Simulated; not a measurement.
# Hg

```yaml
crystal:
  lattice:
    - [3.32056, 0.00000, 0.00000]
    - [-1.47214, 3.07613, 0.00000]
    - [-0.95833, -1.39730, 8.12061]
  atoms:
    - { symbol: Hg, position: [0.58607, 0.74142, 0.33526] }
    - { symbol: Hg, position: [0.41393, 0.25858, 0.66474] }
    - { symbol: Hg, position: [0.00000, 0.00000, 0.00000] }
```

Atoms are numbered in the order listed.

The conventional cell has a = 3.321 Å, b = 3.410 Å, c = 8.295 Å, α = 95.86°, β = 96.63°, γ = 115.57°. Around Hg (atom 1) lie 12 Hg at 3.28 to 3.61 Å. Hg (atom 3) is surrounded by 12 Hg at 3.28 to 3.61 Å.

Structure from Materials Project entry mp-569360 (possibly hypothetical), not relaxed further.

No spin–orbit coupling, which matters for the heavy atoms here.

Level of theory: DFT, r2SCAN, all-electron LAPW, scalar-relativistic.

The runs use a Γ-centred 11×11×4 k mesh, Fermi–Dirac smearing of 0.05 eV, basis error target 1 meV/atom, no spin polarisation.

```json
{"Pressure at this cell": "-2.9 kbar", "Volume per atom": "27.65 Å³"}
```

(1) Predict this quantity. Largest force.

(2) Give the computed value. Stress xx, yy, zz (compression positive).

(3) Give the computed value. Density of states at the Fermi level (0.2 eV bin).

(4) Give the computed value. Band gap.

Answers

(1) 0.019 eV/Å on Hg1.

(2) -0.25, -0.36, -0.25 GPa.

(3) 0.27 states/eV per cell.

(4) none: bands cross the Fermi level, a metal.

Timing: the run behind this (3 atoms in its input) took 4 min on one thread of AMD EPYC 7R43 (Zen 3), with a peak memory of 1.5 GiB. Launch command: `dft run input.yaml --threads 1 --pin off --max-ram 4096MiB --backend cpu --events-out ev --progress --plain --runs-dir out`. The host was shared with other jobs. The program was a development build.
